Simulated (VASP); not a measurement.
# Nb3Si (Pm-3m) in VASP: electric field gradients with PBE

Aim: the electric field gradients of Nb3Si with PBE.

Everything below comes from runs of VASP 6.6.1. Logs are shortened: lines on timing, memory, paths and dates and some standing lists are left out, and cuts for length are marked.

### Step 1. The structure

The structure is cubic, space group Pm-3m (No. 221). Conventional cell: a = 4.220 Å, b = 4.220 Å, c = 4.220 Å, α = 90.00°, β = 90.00°, γ = 90.00°. Around Nb (site symmetry 4/mmm) lie 8 Nb at 2.98 Å and 4 Si at 2.98 Å. Around Si (site symmetry m-3m) lie 12 Nb at 2.98 Å.

### Step 2. Electric field gradients, PBE

File INCAR:

```
SYSTEM = Nb3Si
  PREC = Accurate
  ENCUT = 520
  EDIFF = 1E-8
  ISMEAR = -1
  SIGMA = 0.05
  LREAL = .False.
  LASPH = .True.
  NELM = 100
  ALGO = Fast
  ISIF = 2
  LWAVE = .False.
  LCHARG = .False.
  GGA = PE
  LEFG = .True.
  NBANDS = 30
```

File KPOINTS:

```
Automatic mesh
0
Gamma
  9 9 9
  0 0 0
```

File POSCAR:

```
Nb3Si
1.0
    4.2200000000      0.0000000000      0.0000000000
    0.0000000000      4.2200000000      0.0000000000
    0.0000000000      0.0000000000      4.2200000000
Nb Si
3 1
Direct
    0.0000000000      0.5000000000      0.5000000000
    0.5000000000      0.0000000000      0.5000000000
    0.5000000000      0.5000000000      0.0000000000
    0.0000000000      0.0000000000      0.0000000000
```

Potentials or basis: VASP PAW PBE potentials, release 64 (Nb_sv, Si).

Started as:

```sh
$ cat potpaw_PBE.64/Nb_sv/POTCAR potpaw_PBE.64/Si/POTCAR > POTCAR
$ mpirun -np 1 vasp_std > vasp.out
```

OUTCAR:

```text
SYSTEM = Nb3Si
   PREC = Accurate
   ENCUT = 520
   EDIFF = 1E-8
   ISMEAR = -1
   LREAL = .False.
   LASPH = .True.
   NELM = 100
   ISIF = 2
   GGA = PE

 ion  position               nearest neighbor table
   1  0.000  0.500  0.500-   2 2.98   3 2.98   4 2.98   3 2.98   4 2.98   2 2.98   4 2.98   4 2.98
                             2 2.98   3 2.98   3 2.98   2 2.98
   2  0.500  0.000  0.500-   1 2.98   3 2.98   4 2.98   3 2.98   4 2.98   1 2.98   3 2.98   3 2.98
                             1 2.98   4 2.98   4 2.98   1 2.98
   3  0.500  0.500  0.000-   1 2.98   2 2.98   4 2.98   1 2.98   2 2.98   2 2.98   4 2.98   2 2.98
                             1 2.98   4 2.98   1 2.98   4 2.98
   4  0.000  0.000  0.000-   1 2.98   2 2.98   3 2.98   1 2.98   2 2.98   1 2.98   3 2.98   1 2.98
                             2 2.98   3 2.98   2 2.98   3 2.98

  LATTYP: Found a simple cubic cell.
 ALAT       =     4.2200000000

  Lattice vectors:

 A1 = (   4.2200000000,   0.0000000000,   0.0000000000)
 A2 = (   0.0000000000,   4.2200000000,   0.0000000000)
 A3 = (   0.0000000000,   0.0000000000,   4.2200000000)

Analysis of symmetry for initial positions (statically):
=====================================================================
 Subroutine PRICEL returns:
 Original cell was already a primitive cell.

 Routine SETGRP: Setting up the symmetry group for a
 simple cubic supercell.

 Subroutine GETGRP returns: Found 48 space group operations
 (whereof 48 operations were pure point group operations)
 out of a pool of 48 trial point group operations.

The static configuration has the point symmetry O_h .

Analysis of symmetry for dynamics (positions and initial velocities):
=====================================================================
 Subroutine PRICEL returns:
 Original cell was already a primitive cell.

 Routine SETGRP: Setting up the symmetry group for a
 simple cubic supercell.

 Subroutine GETGRP returns: Found 48 space group operations
 (whereof 48 operations were pure point group operations)
 out of a pool of 48 trial point group operations.

The dynamic configuration has the point symmetry O_h .

 Subroutine INISYM returns: Found 48 space group operations
 (whereof 48 operations are pure point group operations),
 and found     1 'primitive' translations

----------------------------------------------------------------------------------------

                                     Primitive cell

  volume of cell :      75.1514

  direct lattice vectors                    reciprocal lattice vectors
     4.220000000  0.000000000  0.000000000     0.236966825  0.000000000  0.000000000
     0.000000000  4.220000000  0.000000000     0.000000000  0.236966825  0.000000000
     0.000000000  0.000000000  4.220000000     0.000000000  0.000000000  0.236966825

  length of vectors
     4.220000000  4.220000000  4.220000000     0.236966825  0.236966825  0.236966825

  position of ions in fractional coordinates (direct lattice)
     0.000000000  0.500000000  0.500000000
     0.500000000  0.000000000  0.500000000
     0.500000000  0.500000000  0.000000000
     0.000000000  0.000000000  0.000000000

  ion indices of the primitive-cell ions
   primitive index   ion index
                 1           1
                 2           2
                 3           3
                 4           4

----------------------------------------------------------------------------------------

 KPOINTS: Automatic mesh

Automatic generation of k-mesh.
 Grid dimensions read from file:
 generate k-points for:    9    9    9

 Generating k-lattice:

  Cartesian coordinates                     Fractional coordinates (reciprocal lattice)
     0.026329647  0.000000000  0.000000000     0.111111111  0.000000000  0.000000000
     0.000000000  0.026329647  0.000000000     0.000000000  0.111111111  0.000000000
     0.000000000  0.000000000  0.026329647     0.000000000  0.000000000  0.111111111

  Length of vectors
     0.026329647  0.026329647  0.026329647

  Shift w.r.t. Gamma in fractional coordinates (k-lattice)
     0.000000000  0.000000000  0.000000000

 Subroutine IBZKPT returns following result:
 ===========================================

 Found     35 irreducible k-points:

 Following reciprocal coordinates:
            Coordinates               Weight
  0.000000  0.000000  0.000000      1.000000
  0.111111  0.000000  0.000000      6.000000
  0.222222  0.000000  0.000000      6.000000
  0.333333  0.000000  0.000000      6.000000
  0.444444  0.000000  0.000000      6.000000
  0.111111  0.111111  0.000000     12.000000
[... 16 lines left out ...]
  0.333333  0.333333  0.111111     24.000000
  0.444444  0.333333  0.111111     48.000000
 [... further k-points ...]
   k-points           NKPTS =     35   k-points in BZ     NKDIM =     35   number of bands    NBANDS=     30
   number of dos      NEDOS =    301   number of ions     NIONS =      4
   total plane-waves  NPLWV =  32768
   dimension x,y,z NGX =    32 NGY =   32 NGZ =   32
   dimension x,y,z NGXF=    64 NGYF=   64 NGZF=   64
   ions per type =               3   1
   NGX,Y,Z   is equivalent  to a cutoff of  12.61, 12.61, 12.61 a.u.
   NGXF,Y,Z  is equivalent  to a cutoff of  25.21, 25.21, 25.21 a.u.
 SYSTEM =  Nb3Si
   PREC   = accura    normal or accurate (medium, high low for compatibility)
   ISTART =      0    job   : 0-new  1-cont  2-samecut
   ICHARG =      2    charge: 1-file 2-atom 10-const
   ISPIN  =      1    spin polarized calculation?
   LNONCOLLINEAR =      F non collinear calculations
   LSORBIT =      F    spin-orbit coupling
   LASPH  =      T    aspherical Exc in radial PAW
   ENCUT  =  520.0 eV  38.22 Ry    6.18 a.u.   7.85  7.85  7.85*2*pi/ulx,y,z
   NELM   =    100;   NELMIN=  2; NELMDL= -5     # of ELM steps
   EDIFF  = 0.1E-07   stopping-criterion for ELM
   LREAL  =      F    real-space projection
   EDIFFG = 0.1E-06   stopping-criterion for IOM
   NSW    =      0    number of steps for IOM
   IBRION =     -1    ionic relax: 0-MD 1-quasi-New 2-CG
   NFREE  =      0    steps in history (QN), initial steepest desc. (CG)
   ISIF   =      2    stress and relaxation
   ISYM   =      2    0-nonsym 1-usesym 2-fastsym
   POTIM  = 0.5000    time-step for ionic-motion
   TEBEG  =    0.0;   TEEND  =   0.0 temperature during run
   PSTRESS=    0.0 pullay stress
   NELECT =      43.0000    total number of electrons
   NUPDOWN=      -1.0000    fix difference up-down
   EMIN   =  10.00;   EMAX   =-10.00  energy-range for DOS
   EFERMI =   0.00;   METHOD = LEGACY
   ISMEAR =    -1;   SIGMA  =   0.05  broadening in eV -4-tet -1-fermi 0-gaus
   EFERMI_NEDOS =   21; number of points for ismear=-14 and -15
   IALGO  =     68    algorithm
   IMIX   =      4    mixing-type and parameters
     AMIX     =   0.40;   BMIX     =  1.00
     AMIX_MAG =   1.60;   BMIX_MAG =  1.00
  volume/ion in A,a.u.               =      18.79       126.79
  Fermi-wavevector in a.u.,A,eV,Ry     =   1.359101  2.568329 25.132092  1.847157
  Thomas-Fermi vector in A             =   2.485878
   LORBIT       =      0    0 simple, 1 ext, 2 COOP (PROOUT), +10 PAW based schemes
   GGA     = PE    functional components
   LHFCALC =     F    Hartree Fock is set to
   AEXX    =    0.0000 exact exchange contribution
   IVDW    =     0    specifies the selected vdW correction
   LEPSILON=     F    determine dielectric tensor
   LRPA    =     F    only Hartree local field effects (RPA)
 non-spin polarized calculation
 RMM-DIIS sequential band-by-band and
  energy-cutoff  :      520.00
  volume of cell :       75.15
 maximum number of plane-waves:      2035
 NGX is ok and might be reduce to    32
   NGX = 15   NGY = 15   NGZ = 15

 number of electron      43.0000007 magnetization

 Free energy of the ion-electron system (eV)
  ---------------------------------------------------
  ext. energy  EPLUGINS =         0.00000000
  ---------------------------------------------------
  free energy    TOTEN  =       -36.64945643 eV

  energy without entropy =      -36.60625858  energy(sigma->0) =      -36.62785751

 E-fermi :   9.8378     XC(G=0): -11.7596

 val. band max:        9.8158749387   @ k =   0.3333   0.1111   0.1111
 cond. band min:       9.8551362044   @ k =   0.4444   0.3333   0.1111
 fundamental gap:      0.0392612657
 Fermi energy:         9.8378027691

 k-point     1 :       0.0000    0.0000    0.0000
  band No.  band energies     occupation
      1     -44.9346      2.00000
      2     -44.7452      2.00000
      3     -44.7452      2.00000
      4     -21.2730      2.00000
      5     -21.2730      2.00000
      6     -21.2730      2.00000
[... 22 lines left out ...]
     29      14.4037      0.00000
     30      15.0724      0.00000

 k-point     2 :       0.1111    0.0000    0.0000
  band No.  band energies     occupation
      1     -44.9296      2.00000
      2     -44.7503      2.00000
      3     -44.7452      2.00000
      4     -21.2597      2.00000
      5     -21.2597      2.00000
      6     -21.2535      2.00000
[... 22 lines left out ...]
     29      14.2000      0.00000
     30      14.6116      0.00000

 k-point     3 :       0.2222    0.0000    0.0000
  band No.  band energies     occupation
      1     -44.9153      2.00000
      2     -44.7647      2.00000
      3     -44.7450      2.00000
      4     -21.2228      2.00000
      5     -21.2228      2.00000
      6     -21.1969      2.00000
[... 22 lines left out ...]
     29      13.9146      0.00000
     30      13.9571      0.00000

 k-point     4 :       0.3333    0.0000    0.0000
  band No.  band energies     occupation
      1     -44.8947      2.00000
      2     -44.7854      2.00000
      3     -44.7448      2.00000
      4     -21.1722      2.00000
      5     -21.1722      2.00000
      6     -21.1110      2.00000
[... 616 lines left out ...]
     29      13.5212      0.00000
     30      13.9695      0.00000

 k-point    23 :       0.3333    0.3333    0.1111
  band No.  band energies     occupation
      1     -44.8587      2.00000
      2     -44.7922      2.00000
      3     -44.7730      2.00000
      4     -21.2599      2.00000
      5     -21.1380      2.00000
      6     -21.0323      2.00000
[... 22 lines left out ...]
     29      13.5352      0.00000
     30      14.3259      0.00000

 k-point    24 :       0.4444    0.3333    0.1111
  band No.  band energies     occupation
      1     -44.8414      2.00000
      2     -44.8046      2.00000
      3     -44.7776      2.00000
      4     -21.2348      2.00000
      5     -21.1862      2.00000
      6     -21.0323      2.00000
[... 22 lines left out ...]
     29      13.2413      0.00000
     30      14.0235      0.00000

 [... further k-points ...]

------------------------ aborting loop because EDIFF is reached ----------------------------------------

  FORCE on cell =-STRESS in cart. coord.  units (eV):
  Direction    XX          YY          ZZ          XY          YZ          ZX
  --------------------------------------------------------------------------------------
  -------------------------------------------------------------------------------------
  Total       -7.3625970     -7.3625970     -7.3625970      0.0000000      0.0000000     -0.0000000
  in kB     -156.9655181   -156.9655181   -156.9655181      0.0000000      0.0000000     -0.0000000
  external PRESSURE =    -156.9655181 kB  Pullay stress =       0.0000000 kB

 VOLUME and BASIS-vectors are now :
 -----------------------------------------------------------------------------
  energy-cutoff  :      520.00
  volume of cell :       75.15
      direct lattice vectors                 reciprocal lattice vectors
     4.220000000  0.000000000  0.000000000     0.236966825  0.000000000  0.000000000
     0.000000000  4.220000000  0.000000000     0.000000000  0.236966825  0.000000000
     0.000000000  0.000000000  4.220000000     0.000000000  0.000000000  0.236966825

 POSITION                                       TOTAL-FORCE (eV/Angst)
 -----------------------------------------------------------------------------------
      0.00000      2.11000      2.11000         0.000000      0.000000      0.000000
      2.11000      0.00000      2.11000         0.000000      0.000000      0.000000
      2.11000      2.11000      0.00000         0.000000      0.000000      0.000000
      0.00000      0.00000      0.00000         0.000000      0.000000      0.000000
 -----------------------------------------------------------------------------------
    total drift:                                0.000000     -0.000000     -0.000000

  FREE ENERGIE OF THE ION-ELECTRON SYSTEM (eV)
  ---------------------------------------------------
  free  energy   TOTEN  =       -36.6494564285 eV

  energy  without entropy=      -36.6062585835  energy(sigma->0) =      -36.62785751

 Electric field gradients (V/A^2)
---------------------------------------------------------------------
 ion       V_xx      V_yy      V_zz      V_xy      V_xz      V_yz
---------------------------------------------------------------------
   1     -72.392    36.196    36.196     0.000     0.000     0.000
   2      36.196   -72.392    36.196    -0.000     0.000    -0.000
   3      36.196    36.196   -72.392    -0.000     0.000    -0.000
   4      -0.000     0.000    -0.000     0.000     0.000    -0.000
---------------------------------------------------------------------

 Electric field gradients after diagonalization (V/A^2)
 (convention: |V_zz| > |V_xx| > |V_yy|)
----------------------------------------------------------------------
 ion       V_xx      V_yy      V_zz     asymmetry (V_yy - V_xx)/ V_zz
----------------------------------------------------------------------
   1      36.196    36.196   -72.392       0.000
   2      36.196    36.196   -72.392       0.000
   3      36.196    36.196   -72.392       0.000
   4       0.000    -0.000    -0.000       0.258
----------------------------------------------------------------------

           NMR quadrupolar parameters

 Cq : quadrupolar parameter    Cq=e*Q*V_zz/h
 eta: asymmetry parameters     (V_yy - V_xx)/ V_zz
 Q  : nuclear electric quadrupole moment in mb (millibarn)
----------------------------------------------------------------------
 ion       Cq(MHz)       eta       Q (mb)
----------------------------------------------------------------------
   1      -0.175       0.000       1.000
   2      -0.175       0.000       1.000
   3      -0.175       0.000       1.000
   4      -0.000       0.258       1.000
----------------------------------------------------------------------
```

Run time: 3.1 min. Hardware: 1 thread of AMD EPYC 7R13 (Zen 3), shared host; peak memory 0.18 GiB.

What came out:

```
Free energy            : -36.6495 eV
Pressure               : -15.7 GPa
Band gap on the k mesh : none (metal or under the smearing width)
```

Levels at points of the mesh, in eV from the Fermi level:
```
           k point  band 19  band 20  band 21  band 22  band 23  band 24  band 25  band 26
(0.00, 0.00, 0.00)    -2.38    -0.33    -0.33    -0.33     1.46     1.46     1.46     3.46
```

Electric field gradients, principal values (V/Å²):
```tsv
atom	Vxx	Vyy	Vzz
1 Nb	36.196	36.196	-72.392
2 Nb	36.196	36.196	-72.392
3 Nb	36.196	36.196	-72.392
4 Si	0.000	0.000	0.000
```

Caveat: so large a pressure means that the cell lies far from this level's equilibrium, or that cutoff or potentials fall short.
